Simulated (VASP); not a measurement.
# Te2Pd (Merenskyite) (P-3m1) in VASP: settings compared, part 2 of 2

VASP 6.6.1.

## 3. Band structure, LDA

The input, INCAR:

```
PREC     = Accurate       # precision mode
ENCUT    = 520            # plane-wave cutoff, eV
EDIFF    = 1E-6           # SCF threshold, eV
ISMEAR   = 1              # smearing method
SIGMA    = 0.1            # smearing width, eV
LREAL    = F              # projectors in reciprocal space
LASPH    = T              # aspherical terms in the spheres
NELM     = 80             # most SCF steps
ALGO     = Normal         # electronic algorithm
ISIF     = 2              # what is computed and relaxed
LWAVE    = F              # write WAVECAR
LCHARG   = F              # write CHGCAR
LMAXMIX  = 4              # l up to which the mixer works
```

The input, KPOINTS:

```
Automatic mesh
0
Gamma
  12 12 7
```

The input, POSCAR:

```
Te2Pd                                   
1.0
    4.0477359829      0.0000000000      0.0000000000
   -2.0238679914      3.5054421890     -0.0000000000
   -0.0000000000     -0.0000000000      5.0348225457
  Te              Pd            
     2     1
Direct
     0.3333333332999970    0.6666666667000030    0.2724303605802231
     0.6666666667000030    0.3333333332999970    0.7275696394197768
     0.0000000000000000    0.0000000000000000    0.0000000000000000
```

KPOINTS_OPT is that of step 2.

Potentials or basis: VASP PAW LDA potentials, release 64 (Te, Pd).

Run with:

```console
cat potpaw_LDA.64/Te/POTCAR potpaw_LDA.64/Pd/POTCAR > POTCAR
mpirun -np 1 vasp_std > vasp.out
```

OUTCAR:

```text
PREC = Accurate
   ENCUT = 520
   EDIFF = 1E-6
   ISMEAR = 1
   LREAL = F
   LASPH = T
   NELM = 80
   ISIF = 2

 ion  position               nearest neighbor table
   1  0.333  0.667  0.272-   3 2.71   3 2.71   3 2.71   2 3.27   2 3.27   2 3.27   2 3.60   2 3.60
                             2 3.60
   2  0.667  0.333  0.728-   3 2.71   3 2.71   3 2.71   1 3.27   1 3.27   1 3.27   1 3.60   1 3.60
                             1 3.60
   3  0.000  0.000  0.000-   1 2.71   2 2.71   1 2.71   2 2.71   2 2.71   1 2.71

  LATTYP: Found a hexagonal cell.
 ALAT       =     4.0477359829
 C/A-ratio  =     1.2438613998

  Lattice vectors:

 A1 = (   4.0477359829,   0.0000000000,   0.0000000000)
 A2 = (  -2.0238679914,   3.5054421890,   0.0000000000)
 A3 = (   0.0000000000,   0.0000000000,   5.0348225457)

Analysis of symmetry for initial positions (statically):
=====================================================================
 Subroutine PRICEL returns:
 Original cell was already a primitive cell.

 Routine SETGRP: Setting up the symmetry group for a
 hexagonal supercell.

 Subroutine GETGRP returns: Found 12 space group operations
[... 184 lines left out ...]
      8       6.0710      2.00000
      9       8.3252      1.74604
     10       8.3252      1.74604
     11       8.8789     -0.00000
     12       8.8789     -0.00000
     13      10.2303     -0.00000
     14      11.4438      0.00000
[... 401 lines left out ...]
      2      -2.1290      2.00000
      3       2.6497      2.00000
      4       3.4630      2.00000
      5       3.8775      2.00000
      6       4.6472      2.00000
      7       4.9891      2.00000
      8       5.7551      2.00000
      9       6.6218      2.00000
     10       7.6899      2.00000
     11       8.9212     -0.00000
     12       9.1274     -0.00000
     13       9.8056     -0.00000
     14      12.6846      0.00000
     15      13.4879      0.00000

 [... further k-points ...]

------------------------ aborting loop because EDIFF is reached ----------------------------------------

  FORCE on cell =-STRESS in cart. coord.  units (eV):
  Direction    XX          YY          ZZ          XY          YZ          ZX
  --------------------------------------------------------------------------------------
  -------------------------------------------------------------------------------------
  Total       -1.2487798     -1.2487798     -0.9079336     -0.0000000     -0.0000000     -0.0000000
  in kB      -28.0064005    -28.0064005    -20.3622389     -0.0000000     -0.0000000     -0.0000000
  external PRESSURE =     -25.4583466 kB  Pullay stress =       0.0000000 kB

 VOLUME and BASIS-vectors are now :
 -----------------------------------------------------------------------------
  energy-cutoff  :      520.00
  volume of cell :       71.44
      direct lattice vectors                 reciprocal lattice vectors
     4.047735983  0.000000000  0.000000000     0.247051686  0.142635358  0.000000000
    -2.023867991  3.505442189  0.000000000     0.000000000  0.285270715  0.000000000
     0.000000000  0.000000000  5.034822546     0.000000000  0.000000000  0.198616732

 POSITION                                       TOTAL-FORCE (eV/Angst)
 -----------------------------------------------------------------------------------
     -0.00000      2.33696      1.37164         0.000000     -0.000000     -0.318696
      2.02387      1.16848      3.66318        -0.000000      0.000000      0.318696
      0.00000      0.00000      0.00000        -0.000000      0.000000      0.000000
 -----------------------------------------------------------------------------------
    total drift:                               -0.000000      0.000000      0.000000

  FREE ENERGIE OF THE ION-ELECTRON SYSTEM (eV)
  ---------------------------------------------------
  free  energy   TOTEN  =       -15.2345882342 eV

  energy  without entropy=      -15.2328385910  energy(sigma->0) =      -15.23400502
```

OSZICAR:

```text
N       E                     dE             d eps       ncg     rms          rms(c)
DAV:   1     0.110340220063E+03    0.11034E+03   -0.93044E+03  3360   0.125E+03
DAV:   2    -0.107549543840E+02   -0.12110E+03   -0.11844E+03  4200   0.229E+02
DAV:   3    -0.154298513379E+02   -0.46749E+01   -0.46181E+01  4109   0.479E+01
[... 22 lines left out ...]
       N       E                     dE             ncg
DAV:   1     0.265988542964E+05   -0.38851E+05     3030
DAV:   2     0.145260878173E+05   -0.12073E+05     3800
DAV:   3     0.140690625427E+05   -0.45703E+03     3632
DAV:   4     0.140625499174E+05   -0.65126E+01     4253
DAV:   5     0.140624400831E+05   -0.10983E+00     3913
DAV:   6     0.140624356735E+05   -0.44095E-02     4422
DAV:   7     0.140624355297E+05   -0.14377E-03     3559
DAV:   8     0.140624355233E+05   -0.64238E-05     3372
DAV:   9     0.140624355230E+05   -0.30550E-06     2670
```

Run time: 2.8 min. Hardware: 1 thread of Intel Xeon Platinum 8375C at 2.90GHz (Ice Lake), shared host; peak memory 0.35 GiB.

What came out:

* Free energy: -15.2346 eV
* Pressure: -2.5 GPa
* Largest force: 0.319 eV/Å
* Band gap along the path: none (metal or under the smearing width)

Forces on the atoms (eV/Å):
```
Te   0.000  0.000 -0.319
Te   0.000  0.000  0.319
Pd   0.000  0.000  0.000
```

Levels at the corners of the path, in eV from the Fermi level:
```
point  band 7  band 8  band 9  band 10  band 11  band 12  band 13  band 14  band 15
    Γ   -3.32   -2.30   -0.05    -0.05     0.50     0.50     1.85     3.07     5.10
    M   -3.23   -3.09   -3.02    -2.71    -2.33    -0.02     2.49     3.99     5.96
    M   -3.23   -3.09   -3.02    -2.71    -2.33    -0.02     2.49     3.99     5.96
    K   -3.79   -3.19   -1.54    -1.54    -1.32    -0.38    -0.38     3.62     6.70
    K   -3.79   -3.19   -1.54    -1.54    -1.32    -0.38    -0.38     3.62     6.70
    Γ   -3.32   -2.30   -0.05    -0.05     0.50     0.50     1.85     3.07     5.10
    Γ   -3.32   -2.30   -0.05    -0.05     0.50     0.50     1.85     3.07     5.10
    A   -3.36   -1.91   -1.07    -1.07    -0.86     1.95     1.95     4.69     5.41
    A   -3.36   -1.91   -1.07    -1.07    -0.86     1.95     1.95     4.69     5.41
    L   -3.11   -3.07   -2.79    -1.70    -0.29    -0.05     1.38     4.86     5.39
    L   -3.11   -3.07   -2.79    -1.70    -0.29    -0.05     1.38     4.86     5.39
    H   -3.58   -3.58   -3.10    -2.54    -2.54     2.71     2.71     7.07     7.26
    H   -3.58   -3.58   -3.10    -2.54    -2.54     2.71     2.71     7.07     7.25
    A   -3.36   -1.91   -1.07    -1.07    -0.86     1.95     1.95     4.69     5.41
    L   -3.11   -3.07   -2.79    -1.70    -0.29    -0.05     1.38     4.86     5.39
    M   -3.23   -3.09   -3.02    -2.71    -2.33    -0.02     2.49     3.99     5.96
    K   -3.79   -3.19   -1.54    -1.54    -1.32    -0.38    -0.38     3.62     6.70
    H   -3.58   -3.58   -3.10    -2.54    -2.54     2.71     2.71     7.07     7.27
```

Caveat: spin-orbit coupling is left out, which moves the levels of the heavy elements; the cell's inner coordinates are idealised or old, which leaves forces on the atoms.

## 4. Band structure, PBE, spin-orbit coupling, no magnetisation

INCAR: that of step 3 with these lines changed.

```diff
@@ -12,2 +12,7 @@
 LCHARG   = F              # write CHGCAR
+MAGMOM   = 0 0 0 0 0 0 0 0 0 # initial moments
+LORBIT   = 11             # projections on sites
+LSORBIT  = T              # spin-orbit coupling
+GGA_COMPAT= F            
 LMAXMIX  = 4              # l up to which the mixer works
+GGA      = PE             # functional
```

The input, KPOINTS:

```
Automatic mesh
0
Gamma
  6 6 4
```

POSCAR is that of step 3.

KPOINTS_OPT is that of step 3.

Potentials or basis: VASP PAW PBE potentials, release 64 (Te, Pd).

Run with:

```console
cat potpaw_PBE.64/Te/POTCAR potpaw_PBE.64/Pd/POTCAR > POTCAR
mpirun -np 1 vasp_ncl > vasp.out
```

It took 8.4 min on 1 thread of Intel Xeon Platinum 8375C at 2.90GHz (Ice Lake), shared host; peak memory 0.39 GiB.

The run converged. Its results:

| Quantity | Value |
| --- | --- |
| Free energy | -12.6835 eV |
| Pressure | 4.0 GPa |
| Largest force | 0.057 eV/Å |
| Valence electrons inside the program's atomic spheres | Te 3.32; Pd 9.56 |

Forces on the atoms (eV/Å):
```
Te   0.000  0.000 -0.057
Te   0.000  0.000  0.057
Pd   0.000  0.000  0.000
```

Stress tensor (GPa, compression positive):
```
3.84 0.00 0.00
0.00 3.84 0.00
0.00 0.00 4.32
```

Caveat: the cell's inner coordinates are idealised or old, which leaves forces on the atoms.

## 5. Density of states, PBE

POSCAR is that of step 4.

The input, INCAR.step1:

```
PREC     = Accurate       # precision mode
ENCUT    = 520            # plane-wave cutoff, eV
EDIFF    = 1E-6           # SCF threshold, eV
ISMEAR   = 1              # smearing method
SIGMA    = 0.1            # smearing width, eV
LREAL    = F              # projectors in reciprocal space
LASPH    = T              # aspherical terms in the spheres
NELM     = 80             # most SCF steps
ALGO     = Normal         # electronic algorithm
ISIF     = 2              # what is computed and relaxed
LWAVE    = F              # write WAVECAR
LCHARG   = T              # write CHGCAR
LMAXMIX  = 4              # l up to which the mixer works
GGA      = PE             # functional
```

The input, KPOINTS.step1:

```
Automatic mesh
0
Gamma
  12 12 7
```

The input, INCAR.step2:

```
PREC     = Accurate       # precision mode
ENCUT    = 520            # plane-wave cutoff, eV
EDIFF    = 1E-6           # SCF threshold, eV
ISMEAR   = -5             # smearing method
SIGMA    = 0.1            # smearing width, eV
LREAL    = F              # projectors in reciprocal space
LASPH    = T              # aspherical terms in the spheres
NELM     = 80             # most SCF steps
ALGO     = Normal         # electronic algorithm
ISIF     = 2              # what is computed and relaxed
LWAVE    = F              # write WAVECAR
LCHARG   = F              # write CHGCAR
LMAXMIX  = 4              # l up to which the mixer works
GGA      = PE             # functional
LORBIT   = 10             # projections on sites
NEDOS    = 2001           # points of the DOS
ICHARG   = 11             # starting density
```

The input, KPOINTS.step2:

```
Automatic mesh
0
Gamma
  18 18 11
```

Run with:

```console
cat potpaw_PBE.64/Te/POTCAR potpaw_PBE.64/Pd/POTCAR > POTCAR
cp INCAR.step1 INCAR
cp KPOINTS.step1 KPOINTS
mpirun -np 1 vasp_std > vasp.out
cp INCAR.step2 INCAR
cp KPOINTS.step2 KPOINTS
mpirun -np 1 vasp_std > vasp.out
```

Wall time 3.8 min (1 thread of Intel Xeon Platinum 8375C at 2.90GHz (Ice Lake), shared host); peak memory 0.5 GiB.

Results (log left out):

| Item | Value |
| --- | --- |
| Valence electrons inside the program's atomic spheres | Te 3.32; Pd 9.55 |

Levels at points of the mesh, in eV from the Fermi level:
```
           k point  band 7  band 8  band 9  band 10  band 11  band 12  band 13  band 14  band 15
(0.00, 0.00, 0.00)   -3.37   -2.35   -0.08    -0.08     0.46     0.46     1.84     3.07     5.18
(0.50, 0.00, 0.00)   -3.28   -3.14   -3.06    -2.74    -2.35    -0.05     2.46     3.96     5.97
```

States per cell in windows of 0.5 eV (zero at the Fermi level; states under -8 eV left out):
```tsv
from (eV)	total	Pd3_d	Te1_p	Te2_p	Pd3_s	Pd3_p	Te1_d
-8.0	0.00	0.00	0.00	0.00	0.00	0.00	0.00
-7.5	0.00	0.00	0.00	0.00	0.00	0.00	0.00
-7.0	0.00	0.00	0.00	0.00	0.00	0.00	0.00
-6.5	0.28	0.04	0.04	0.04	0.03	0.00	0.00
-6.0	1.61	0.33	0.23	0.23	0.08	0.04	0.00
-5.5	1.05	0.33	0.13	0.13	0.03	0.02	0.00
-5.0	2.21	1.13	0.22	0.22	0.03	0.03	0.01
-4.5	1.16	0.58	0.10	0.10	0.03	0.02	0.00
-4.0	2.73	1.76	0.16	0.16	0.05	0.03	0.01
-3.5	2.28	1.73	0.08	0.08	0.03	0.02	0.01
-3.0	1.86	1.10	0.13	0.13	0.06	0.04	0.01
-2.5	1.44	0.62	0.16	0.16	0.03	0.07	0.01
-2.0	1.18	0.35	0.18	0.18	0.01	0.07	0.01
-1.5	1.01	0.21	0.18	0.18	0.01	0.07	0.01
-1.0	0.69	0.12	0.13	0.13	0.01	0.05	0.00
-0.5	0.56	0.13	0.10	0.10	0.01	0.03	0.00
0.0	0.84	0.21	0.15	0.15	0.01	0.03	0.01
0.5	0.73	0.17	0.13	0.13	0.01	0.02	0.01
1.0	0.85	0.18	0.17	0.17	0.01	0.02	0.01
1.5	0.92	0.19	0.21	0.21	0.01	0.02	0.01
2.0	0.59	0.11	0.15	0.15	0.00	0.01	0.00
2.5	0.05	0.01	0.01	0.01	0.00	0.00	0.00
3.0	0.02	0.00	0.00	0.00	0.00	0.00	0.00
3.5	0.07	0.00	0.00	0.00	0.01	0.00	0.01
4.0	0.79	0.06	0.03	0.03	0.10	0.03	0.05
4.5	0.87	0.04	0.04	0.04	0.09	0.04	0.06
5.0	1.22	0.06	0.06	0.06	0.12	0.06	0.08
5.5	0.78	0.04	0.05	0.05	0.08	0.03	0.05
6.0	0.19	0.01	0.01	0.01	0.02	0.00	0.01
6.5	0.06	0.00	0.00	0.00	0.01	0.00	0.00
7.0	0.00	0.00	0.00	0.00	0.00	0.00	0.00
7.5	0.00	0.00	0.00	0.00	0.00	0.00	0.00
```

Caveat: the cell's inner coordinates are idealised or old, which leaves forces on the atoms; tetrahedron occupations give inexact forces and stress in metals.

## 6. Overview

| task | level | potentials or basis | spin | k mesh | k mesh for the DOS | occupations for the DOS | pressure (GPa) | largest force (eV/Å) |
| --- | --- | --- | --- | --- | --- | --- | --- | --- |
| band structure | PBE | VASP PAW PBE potentials, release 64 (Te, Pd) | off | 12 × 12 × 7 | - | - | 3.7 | 0.02 |
| band structure | LDA | VASP PAW LDA potentials, release 64 (Te, Pd) | off | 12 × 12 × 7 | - | - | -2.5 | 0.32 |
| band structure | PBE | VASP PAW PBE potentials, release 64 (Te, Pd) | SOC, no magnetisation | 6 × 6 × 4 | - | - | 4.0 | 0.06 |
| density of states | PBE | VASP PAW PBE potentials, release 64 (Te, Pd) | off | 12 × 12 × 7 | 18 × 18 × 11 | tetrahedron | - | - |

Alike in all rows: cell as given; cutoff (eV) 520; smearing methfessel-paxton 0.1 eV.

Caveats: the cell's inner coordinates are idealised or old, which leaves forces on the atoms; spin-orbit coupling is left out, which moves the levels of the heavy elements (some runs); tetrahedron occupations give inexact forces and stress in metals (some runs).

Absolute energies hang on the potentials; compare differences alone.
